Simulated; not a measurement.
FeAgO2:

```
Ag Fe O
1.0
     1.51955    0.87731    6.19667
    -1.51955    0.87731    6.19667
     0.00000   -1.75463    6.19667
Ag Fe O
1 1 2
Direct
  0.00000 0.00000 0.00000
  0.50000 0.50000 0.50000
  0.88880 0.88880 0.88880
  0.11120 0.11120 0.11120
```

| Item | Value |
| --- | --- |
| Program | unnamed code |
| Task | relaxation of cell and atoms |
| Functional | RPBE |
| Dispersion | D4 |
| Potentials or basis | built-in PAW |
| Cutoff | 420 eV (not typed: the program's choice for these potentials) |
| k mesh | 10 × 10 × 10 |
| Occupations | fermi-dirac, width 0.05 eV |
| Spin | collinear spin, ferromagnetic start |
| Starting moments | [0.0, 3.0, 0.0, 0.0] μB |

At the start: volume 12.39 Å³/atom.

Where does the relaxation end?

It ends after 7 steps and the volume is 12.33 Å³/atom (-0.5 %); space group R-3m (No. 166, to 0.05 Å); moment 4.83 μB per cell.

The path:
```csv
step,energy change (eV),largest force (eV/Å),volume (Å³)
1,0.0000,0.1078,49.57
2,-0.0102,0.0401,49.29
3,-0.0103,0.0134,49.35
4,-0.0103,0.0023,49.36
5,-0.0099,0.0025,49.36
6,-0.0100,0.0002,49.34
7,-0.0099,0.0002,49.34
```

Final structure:
```
CELL_PARAMETERS angstrom
1.50654 0.86980 6.27539
-1.50654 0.86980 6.27539
0.00000 -1.73960 6.27539
ATOMIC_POSITIONS crystal
Ag 0.00000 0.00000 0.00000
Fe 0.50000 0.50000 0.50000
O 0.88955 0.88955 0.88955
O 0.11045 0.11045 0.11045
```

Caveat: the plane-wave basis is chosen anew once the cell has moved, so the energies of steps on either side of that aren't comparable; the pressure holds a Pulay correction of +0.5 GPa for the finite cutoff; a cell with one magnetic atom can't hold antiferromagnetic order, which such compounds often take; the PAW data sets come from PBE, with cores solved anew for the run's functional, which leaves a small shift of forces and pressure.

The RPBE+D4 cell relaxation behind this (4 atoms in its input) needed 35 s of wall time on 2 threads of Intel Xeon 6975P-C (Granite Rapids), with a peak memory of 0.59 GiB. The command was `dft run input.yaml --threads 2 --pin off --max-ram 5632MiB --backend cpu --events-out ev --progress --plain --runs-dir out`. The host was shared, so the time is rough. The program was a development build.
